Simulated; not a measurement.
# FeO2 under changes of volume

One of the cells (12.715 Å³/atom); the others are scaled copies at fixed shape and fractional positions:

```xyz
3
Lattice="1.4959 0.8636 4.9211 -1.4959 0.8636 4.9211 0.0000 -1.7273 4.9211" Properties=species:S:1:pos:R:3 pbc="T T T"
Fe    0.0000    0.0000    7.3817
O     0.0000    0.0000    3.4264
O     0.0000    0.0000   11.3371
```

The cell comes from a database or a generator and needn't be the stable form of this composition.

```yaml
Program: an electronic-structure code
Functional: PBE
Potentials_or_basis: built-in PAW
Cutoff: "420 eV (not typed: the program's choice for these potentials)"
k_mesh: 10 × 10 × 10
Occupations: fermi-dirac, width 0.05 eV
Spin: collinear spin, ferromagnetic start
Starting_moments: "[3.0, 0.0, 0.0] μB"
```

| volume (Å³/atom) | energy over the lowest point (meV/atom) | pressure (GPa) | largest force (eV/Å) |
| --- | --- | --- | --- |
| 11.952 | 0.00 | -12.5 | 0.697 |
| 12.206 | 22.10 | -15.1 | 0.914 |
| 12.461 | ? | ? | ? |
| 12.715 | 77.31 | -19.3 | 1.290 |
| 12.969 | 109.47 | -21.0 | 1.452 |
| 13.224 | 144.22 | -22.5 | 1.596 |

Q: What does the run at 12.461 Å³/atom give?

A: Energy over the lowest point 48.01 meV/atom; pressure -17.3 GPa; largest force 1.111 eV/Å.

Worked out: A Birch-Murnaghan fit of order 3 (a polynomial in V^(-2/3)) to the other rows has no minimum within the range. It gives 48.10 meV/atom at 12.461 Å³/atom, against the run's 48.01, and -dE/dV = -17.4 GPa, against -17.3.

Energies are extrapolated to zero smearing.

Caveats: a cell with one magnetic atom can't hold antiferromagnetic order, which such compounds often take; forces of over 1 eV/Å show positions far from the minimum, so gaps and moduli don't describe the material at rest (some runs).

Time and hardware: 6 timed runs behind this (PBE single point; inputs of 3 atoms) took 7.8 to 12 s of wall time each (median 8.4 s), on 2 threads of Arm Neoverse V1. Launch command: `dft run input.yaml --threads 2 --pin off --max-ram 5120MiB --backend cpu --events-out ev --progress --plain --runs-dir out`. The hosts were shared, so the times are rough. The program was a development build.
